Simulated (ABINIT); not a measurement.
# SnSe2 (P-3m1) in ABINIT: further runs

Aim: see how the results for SnSe2 move with the level of theory and the settings. Levels: PBEsol, PBE, LDA. Tasks: single point.

Program: ABINIT 10.8.3 (patched build). These are calculated values, not measurements. Logs are shortened: lines on timing, memory, paths and dates and some standing lists are left out, and cuts for length are marked. The log counts tension as positive stress, the text compression.

## Step 1: Starting point

It takes space group P-3m1 (No. 164, trigonal). Conventional cell: a = 3.811 Å, b = 3.811 Å, c = 6.136 Å, α = 90.00°, β = 90.00°, γ = 120.00°. Sn (site symmetry -3m) has 6 Se at 2.68 Å as nearest neighbours. Se (site symmetry 3m) is surrounded by 3 Sn at 2.68 Å.

## Step 2: Single point, PBEsol

Contents of run.abi:

```
pp_dirpath "./"
pseudos "Sn.upf, Se.upf"

acell 7.2017462609 7.2017462609 11.5953595007
rprim
     1.0000000000     0.0000000000     0.0000000000
    -0.5000000000     0.8660254038     0.0000000000
     0.0000000000     0.0000000000     1.0000000000
ntypat 2
znucl 50 34
natom 3
typat 1 2 2
xred
     0.0000000000     0.0000000000     0.0000000000
     0.6666666667     0.3333333333     0.7510000000
     0.3333333333     0.6666666667     0.2490000000

ecut 39.0

kptopt 1
ngkpt 6 6 4
nshiftk 1
shiftk 0.0 0.0 0.0

ixc -116133

nband 28
occopt 3
tsmear 0.05 eV

nstep 100
tolvrs 1.0e-10

iomode 3
prtwf 0
prtden 0
prteig 0
prtebands 0
enunit 1
prtvol 2
```

Potentials or basis: PseudoDojo NC SR PBEsol v0.4.1 standard.

The run is started by

```console
$ mpirun --bind-to none -np 4 abinit run.abi > log 2>&1
```

run.abo:

```text
.Version 10.8.3 of ABINIT
 Symmetries : space group P-3 m 1 (#164); Bravais hP (primitive hexag.)
================================================================================
 Values of the parameters that define the memory need of the present run
     intxc =       0    ionmov =       0      iscf =       7    lmnmax =       6
     lnmax =       6     mgfft =      72  mpssoang =       3    mqgrid =    3260
     natom =       3  nloc_mem =       1    nspden =       1   nspinor =       1
    nsppol =       1      nsym =      12    n1xccc =    2501    ntypat =       2
    occopt =       3   xclevel =       2
       mpw =        6078          nfft =      145800          nkpt =          24
================================================================================
================================================================================

--------------------------------------------------------------------------------
------------- Echo of variables that govern the present computation ------------
--------------------------------------------------------------------------------
 -outvars: echo values of preprocessed input variables --------
            acell      7.2017462609E+00  7.2017462609E+00  1.1595359501E+01 Bohr
              amu      1.18710000E+02  7.89600000E+01
             ecut      3.90000000E+01 Hartree
           enunit           1
              ixc     -116133
         kptrlatt        6    0    0      0    6    0      0    0    4
          kptrlen      4.32104776E+01
            natom           3
            nband          28
            ngfft          45      45      72
             nkpt          24
            nstep         100
             nsym          12
           ntypat           2
           occopt           3
           prtden           0
        prtebands           0
           prteig           0
           prtvol           2
            prtwf           0
            rprim      1.0000000000E+00  0.0000000000E+00  0.0000000000E+00
                      -5.0000000000E-01  8.6602540380E-01  0.0000000000E+00
                       0.0000000000E+00  0.0000000000E+00  1.0000000000E+00
          spgroup         164
           tolvrs      1.00000000E-10
           tsmear      1.83746611E-03 Hartree
            typat      1  2  2
           xangst      0.0000000000E+00  0.0000000000E+00  0.0000000000E+00
                       1.9054999987E+00  1.1001409372E+00  4.6081359969E+00
                      -5.4052144433E-16  2.2002818744E+00  1.5278639990E+00
            xcart      0.0000000000E+00  0.0000000000E+00  0.0000000000E+00
                       3.6008731304E+00  2.0789650712E+00  8.7081149850E+00
                      -1.0214374950E-15  4.1579301424E+00  2.8872445157E+00
             xred      0.0000000000E+00  0.0000000000E+00  0.0000000000E+00
                       6.6666666667E-01  3.3333333333E-01  7.5100000000E-01
                       3.3333333333E-01  6.6666666667E-01  2.4900000000E-01
            znucl       50.00000   34.00000

================================================================================

 chkinp: Checking input parameters for consistency.

================================================================================
== DATASET  1 ==================================================================

--- !DatasetInfo
iteration_state: {dtset: 1, }
dimensions: {natom: 3, nkpt: 24, mband: 28, nsppol: 1, nspinor: 1, nspden: 1, mpw: 6078, }
cutoff_energies: {ecut:  39.0, pawecutdg:  -1.0, }
electrons: {nelect:   4.60000000E+01, charge:   0.00000000E+00, occopt:   3.00000000E+00, tsmear:   1.83746611E-03, }
meta: {optdriver: 0, ionmov: 0, optcell: 0, iscf: 7, paral_kgb: 0, }
...

 Real(R)+Recip(G) space primitive vectors, cartesian coordinates (Bohr,Bohr^-1):
 R(1)=  7.2017463  0.0000000  0.0000000  G(1)=  0.1388552  0.0801681  0.0000000
 R(2)= -3.6008731  6.2368952  0.0000000  G(2)=  0.0000000  0.1603362  0.0000000
 R(3)=  0.0000000  0.0000000 11.5953595  G(3)=  0.0000000  0.0000000  0.0862414
 Unit cell volume ucvol=  5.2082339E+02 bohr^3
 Angles (23,13,12)=  9.00000000E+01  9.00000000E+01  1.20000000E+02 degrees

 getcut: wavevector=  0.0000  0.0000  0.0000  ngfft=  45  45  72
         ecut(hartree)=     39.000   => boxcut(ratio)=   2.17329

--- Pseudopotential description ------------------------------------------------
- pspini: atom type   1  psp file is ./Sn.upf
12 -116133 2 -1 1628                          pspcod,pspxc,lmax,lloc,mmax
     nproj     2     2     2

- pspini: atom type   2  psp file is ./Se.upf
12 -116133 2 -1 1198                          pspcod,pspxc,lmax,lloc,mmax
     nproj     2     2     2

[... 76 lines left out ...]
  6.72E-16 1.54E-15 3.24E-16 3.30E-16 1.26E-16 1.34E-16 5.66E-16 1.57E-15
  2.85E-16 3.55E-16 3.90E-16 1.10E-06
   0.1667  0.0000  0.0000    1  1.62085E-08 kpt; spin; max resid(k); each band:
  2.26E-18 2.41E-18 2.06E-18 1.68E-18 3.67E-17 3.78E-17 3.53E-17 3.58E-17
  3.13E-17 4.47E-17 1.28E-17 1.25E-17 2.85E-17 1.50E-17 1.02E-17 7.38E-16
  6.35E-16 1.53E-15 7.27E-16 4.97E-16 4.35E-16 9.68E-17 5.73E-16 7.70E-16
  7.75E-16 1.34E-15 1.21E-15 1.62E-08
   0.3333  0.0000  0.0000    1  2.28123E-13 kpt; spin; max resid(k); each band:
  2.39E-18 2.39E-18 1.77E-18 1.80E-18 3.10E-17 4.06E-17 3.59E-17 3.37E-17
  4.12E-17 4.35E-17 1.32E-17 1.13E-17 3.13E-17 9.59E-18 1.01E-17 6.74E-16
  5.16E-16 1.02E-15 9.51E-16 8.40E-16 4.97E-16 6.45E-16 8.27E-17 5.75E-16
  9.30E-16 1.20E-15 7.37E-15 2.28E-13
   0.5000  0.0000  0.0000    1  4.95277E-14 kpt; spin; max resid(k); each band:
  2.28E-18 2.39E-18 1.82E-18 1.72E-18 4.05E-17 2.77E-17 3.59E-17 3.30E-17
[... 88 lines left out ...]
   0.1667  0.1667  0.5000    1  1.90767E-11 kpt; spin; max resid(k); each band:
  1.85E-18 2.89E-18 1.66E-18 2.06E-18 3.67E-17 3.61E-17 3.23E-17 3.69E-17
  4.15E-17 3.65E-17 1.08E-17 1.21E-17 2.84E-17 9.17E-18 9.58E-18 6.06E-16
  6.49E-16 1.07E-15 7.16E-16 7.80E-16 8.77E-16 6.48E-16 1.80E-16 7.85E-16
  8.98E-16 7.50E-13 1.50E-12 1.91E-11
   0.3333  0.1667  0.5000    1  9.56245E-12 kpt; spin; max resid(k); each band:
  2.12E-18 2.51E-18 1.77E-18 1.87E-18 3.40E-17 3.39E-17 3.09E-17 3.61E-17
  4.29E-17 3.94E-17 1.32E-17 1.26E-17 3.44E-17 1.02E-17 9.39E-18 5.38E-16
  5.37E-16 6.62E-16 8.81E-16 9.25E-16 7.59E-16 2.79E-16 6.66E-16 6.20E-16
  9.71E-16 1.98E-15 8.63E-15 9.56E-12
   0.3333  0.3333  0.5000    1  4.17431E-08 kpt; spin; max resid(k); each band:
  1.76E-18 3.70E-18 1.80E-18 1.80E-18 3.58E-17 3.02E-17 3.02E-17 4.11E-17
  4.11E-17 4.11E-17 1.46E-17 1.43E-17 1.06E-17 1.06E-17 9.15E-18 4.44E-16
  4.44E-16 2.86E-16 1.04E-15 1.05E-15 7.12E-16 4.94E-16 5.02E-16 3.82E-16
  1.15E-15 1.16E-15 4.01E-15 4.17E-08
 reduced coordinates (array xred) for    3 atoms
       0.000000000000      0.000000000000      0.000000000000
       0.666666666667      0.333333333333      0.751000000000
       0.333333333333      0.666666666667      0.249000000000
 rms dE/dt=  6.6045E-02; max dE/dt=  1.4010E-01; dE/dt below (all hartree)
    1       0.000000000000      0.000000000000      0.000000000000
    2       0.000000000000      0.000000000000      0.140103651251
    3       0.000000000000     -0.000000000000     -0.140103651251

 cartesian coordinates (angstrom) at end:
    1      0.00000000000000     0.00000000000000     0.00000000000000
    2      1.90549999869437     1.10014093720680     4.60813599687231
    3     -0.00000000000000     2.20028187441359     1.52786399896299

 cartesian forces (hartree/bohr) at end:
    1      0.00000000000000    -0.00000000000000    -0.00000000000000
    2     -0.00000000000000    -0.00000000000000    -0.01208273458384
    3     -0.00000000000000     0.00000000000000     0.01208273458384
 frms,max,avg= 5.6958557E-03 1.2082735E-02   0.000E+00  0.000E+00  0.000E+00 h/b

 cartesian forces (eV/Angstrom) at end:
    1      0.00000000000000    -0.00000000000000    -0.00000000000000
    2     -0.00000000000000    -0.00000000000000    -0.62131919349021
    3     -0.00000000000000     0.00000000000000     0.62131919349021
 frms,max,avg= 2.9289268E-01 6.2131919E-01   0.000E+00  0.000E+00  0.000E+00 e/A
 length scales=  7.201746260900  7.201746260900 11.595359500700 bohr
              =  3.810999997389  3.810999997389  6.135999995835 angstroms
 Fermi (or HOMO) energy (eV) =   4.08612   Average Vxc (eV)= -10.20587
 Eigenvalues (   eV  ) for nkpt=  24  k points:
 kpt#   1, nband= 28, wtk=  0.00694, kpt=  0.0000  0.0000  0.0000 (reduced coord)
 -43.19104  -43.19104  -43.19083  -43.19083  -43.13912  -43.13912  -43.13859  -43.13859
 -43.12066  -43.12054  -17.50204  -17.50204  -17.46192  -17.44767  -17.44767  -10.32182
  -8.52864   -2.39145    3.02230    3.02230    3.32400    3.32400    3.73000    4.69635
   6.56578    8.30210    8.30210   11.75943
 kpt#   2, nband= 28, wtk=  0.04167, kpt=  0.1667  0.0000  0.0000 (reduced coord)
 -43.19099  -43.19095  -43.19086  -43.19080  -43.13923  -43.13923  -43.13876  -43.13870
 -43.12066  -43.12054  -17.51583  -17.49273  -17.45672  -17.45108  -17.44574  -10.04484
  -8.35539   -2.37328    0.98441    2.13382    2.18493    3.61223    3.69353    5.98031
   7.31143    8.47560    8.78612   10.87967
 kpt#   3, nband= 28, wtk=  0.04167, kpt=  0.3333  0.0000  0.0000 (reduced coord)
 -43.19102  -43.19092  -43.19060  -43.19056  -43.13936  -43.13930  -43.13900  -43.13873
 -43.12059  -43.12050  -17.54711  -17.48173  -17.46686  -17.43407  -17.43356   -9.30116
  -8.05328   -2.93153   -0.41002    0.82669    1.33762    3.15803    3.50822    5.17612
   7.61041    9.17738    9.42122   10.36896
 kpt#   4, nband= 28, wtk=  0.02083, kpt=  0.5000  0.0000  0.0000 (reduced coord)
 -43.19095  -43.19090  -43.19047  -43.19039  -43.13936  -43.13930  -43.13900  -43.13877
[... 88 lines left out ...]
 kpt#  22, nband= 28, wtk=  0.04167, kpt=  0.1667  0.1667  0.5000 (reduced coord)
 -43.19093  -43.19090  -43.19068  -43.19066  -43.13914  -43.13909  -43.13903  -43.13896
 -43.12057  -43.12052  -17.53214  -17.49043  -17.45899  -17.44890  -17.43286   -9.37420
  -8.35796   -2.52831    0.12143    0.90879    1.81219    2.78281    2.88774    5.91609
   8.20380    9.50531    9.60798   10.18038
 kpt#  23, nband= 28, wtk=  0.08333, kpt=  0.3333  0.1667  0.5000 (reduced coord)
 -43.19093  -43.19088  -43.19055  -43.19054  -43.13923  -43.13913  -43.13910  -43.13898
 -43.12048  -43.12046  -17.54776  -17.49321  -17.46302  -17.43652  -17.42410   -8.61917
  -8.10287   -3.51623   -0.88683    0.21446    1.04200    3.02660    3.22266    5.55535
   8.31787    9.12647    9.37354   10.35367
 kpt#  24, nband= 28, wtk=  0.01389, kpt=  0.3333  0.3333  0.5000 (reduced coord)
 -43.19075  -43.19070  -43.19068  -43.19068  -43.13925  -43.13912  -43.13912  -43.13896
 -43.12041  -43.12041  -17.52273  -17.52273  -17.44617  -17.44617  -17.42776   -8.16046
  -8.16046   -3.76845   -0.53833   -0.53833   -0.04213    3.34988    3.34988    6.22428
   8.37167    8.37167    9.88397   11.85252
 Total charge density [el/Bohr^3]
)     Maximum=    2.4421E+00  at reduced coord.    0.7556    0.4000    0.7222
)Next maximum=    2.4421E+00  at reduced coord.    0.6444    0.4000    0.7222
)     Minimum=    1.4073E-04  at reduced coord.    0.0000    0.0000    0.0000
)Next minimum=    4.4868E-04  at reduced coord.    0.3333    0.6667    0.2500
   Integrated=    4.6000E+01

--- !EnergyTerms
iteration_state     : {dtset: 1, }
comment             : Components of total free energy in Hartree
kinetic             :  2.03922955203482E+02
hartree             :  9.60087076330894E+01
xc                  : -6.98180970774345E+01
Ewald energy        : -1.70524007112797E+02
psp_core            :  8.01988239875709E+00
local_psp           : -2.61099743929999E+02
non_local_psp       : -1.27393530422871E+02
internal            : -3.20883833307773E+02
'-kT*entropy'       : -2.02842510237420E-06
total_energy        : -3.20883835336198E+02
total_energy_eV     : -8.73169398342505E+03
band_energy         : -3.90273038430433E+01
...

 Cartesian components of stress tensor (hartree/bohr^3)
  sigma(1 1)= -6.33012520E-05  sigma(3 2)=  0.00000000E+00
  sigma(2 2)= -6.33012526E-05  sigma(3 1)=  0.00000000E+00
  sigma(3 3)= -1.17567348E-04  sigma(2 1)=  0.00000000E+00

-Cartesian components of stress tensor (GPa)         [Pressure=  2.3946E+00 GPa]
- sigma(1 1)= -1.86238713E+00  sigma(3 2)=  0.00000000E+00
- sigma(2 2)= -1.86238715E+00  sigma(3 1)=  0.00000000E+00
- sigma(3 3)= -3.45895081E+00  sigma(2 1)=  0.00000000E+00

== END DATASET(S) ==============================================================
================================================================================

 -outvars: echo values of variables after computation  --------
            acell      7.2017462609E+00  7.2017462609E+00  1.1595359501E+01 Bohr
           etotal     -3.2088383534E+02
            fcart      1.9940683833E-28 -3.4538277536E-28 -0.0000000000E+00
                      -9.9703419166E-29 -5.1807416304E-28 -1.2082734584E-02
                      -9.9703419166E-29  8.6345693840E-28  1.2082734584E-02
            rprim      1.0000000000E+00  0.0000000000E+00  0.0000000000E+00
                      -5.0000000000E-01  8.6602540380E-01  0.0000000000E+00
                       0.0000000000E+00  0.0000000000E+00  1.0000000000E+00
           strten     -6.3301252044E-05 -6.3301252595E-05 -1.1756734826E-04
                       0.0000000000E+00  0.0000000000E+00  0.0000000000E+00
           xangst      0.0000000000E+00  0.0000000000E+00  0.0000000000E+00
                       1.9054999987E+00  1.1001409372E+00  4.6081359969E+00
                      -5.4052144433E-16  2.2002818744E+00  1.5278639990E+00
             xred      0.0000000000E+00  0.0000000000E+00  0.0000000000E+00
                       6.6666666667E-01  3.3333333333E-01  7.5100000000E-01
                       3.3333333333E-01  6.6666666667E-01  2.4900000000E-01
 Calculation completed.
```

Run time: 48 s. Hardware: 4 MPI ranks of Arm Neoverse V2, shared host; peak memory 0.44 GiB.

Results:

| Item | Value |
| --- | --- |
| Free energy | -8731.6940 eV |
| Pressure | 2.4 GPa |
| Largest force | 0.621 eV/Å |
| Band gap on the k mesh | 0.72 eV, indirect (least direct gap 0.97 eV) |
| Valence electrons inside the program's atomic spheres | Sn 10.49; Se 13.22 |

Forces on the atoms (eV/Å):
```
Sn   0.000  0.000  0.000
Se   0.000  0.000 -0.621
Se   0.000  0.000  0.621
```

Levels at points of the mesh, in eV from the valence-band top:
| k point | band 21 | band 22 | band 23 | band 24 | band 25 | band 26 |
| --- | --- | --- | --- | --- | --- | --- |
| (0.00, 0.00, 0.00) | -0.41 | -0.41 | 0.00 | 0.97 | 2.84 | 4.57 |
| (0.50, 0.00, 0.00) | -2.71 | -1.24 | -0.32 | 1.08 | 3.69 | 5.33 |
| (0.00, 0.00, 0.50) | -0.80 | -0.25 | -0.25 | 2.37 | 2.80 | 4.30 |
| (0.50, 0.00, 0.50) | -2.02 | -0.87 | -0.72 | 0.79 | 4.16 | 4.75 |

Caveat: spin-orbit coupling is left out, which moves the levels of the heavy elements; this functional lacks dispersion, which binds the layers, so the pressure and a relaxed spacing across them are unreliable. A k mesh can miss the band edges.

(Continued in part 2 of 2.)
